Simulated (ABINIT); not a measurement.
Here is an ABINIT 10.8.3 (patched build) calculation.

run.abi

```
# Pseudopotentials
pp_dirpath "./"
pseudos "Pb.upf, Hf.upf, O.upf"

# Structure
acell 3*1.0 Angstrom
rprim
     4.1554810000     0.0000000000     0.0000000000
     0.0000000000     4.1554810000     0.0000000000
     0.0000000000     0.0000000000     4.1554810000
ntypat 3
znucl 82 72 8
natom 5
typat 1 2 3 3 3
xred
     0.0000000000     0.0000000000     0.0000000000
     0.5000000000     0.5000000000     0.5000000000
     0.5000000000     0.5000000000     0.0000000000
     0.5000000000     0.0000000000     0.5000000000
     0.0000000000     0.5000000000     0.5000000000

# Plane-wave basis
ecut 35.0

# k points
kptopt 1
ngkpt 5 5 5
nshiftk 1
shiftk 0.0 0.0 0.0

# Exchange and correlation
ixc 7

# Bands and occupations
nband 27
occopt 3
tsmear 0.00183747

# SCF cycle
nstep 100
tolvrs 1.0e-10

# Output
iomode 3
prtwf 0
prteig 0
prtebands 0
prtden 1
prtvha 1
prtvclmb 1
prtpot 1
prtelf 1
```

Potentials or basis: PseudoDojo NC SR LDA v0.4.1 standard.

Launch:

```console
$ abinit run.abi > log 2>&1
```

Problem. What does it give for the band gap on the k mesh?

Solution. 2.83 eV, indirect (least direct gap 3.06 eV).

Caveat: spin-orbit coupling is left out, which as a rule narrows the gap of such compounds by several tenths of an eV; an odd mesh through Γ misses points on the zone boundary, where band edges often lie.

A run of the LDA single point behind this (5 atoms in its input) took 50 s (wall time) on one thread of Arm Neoverse V2. The host was shared, so the time is rough.
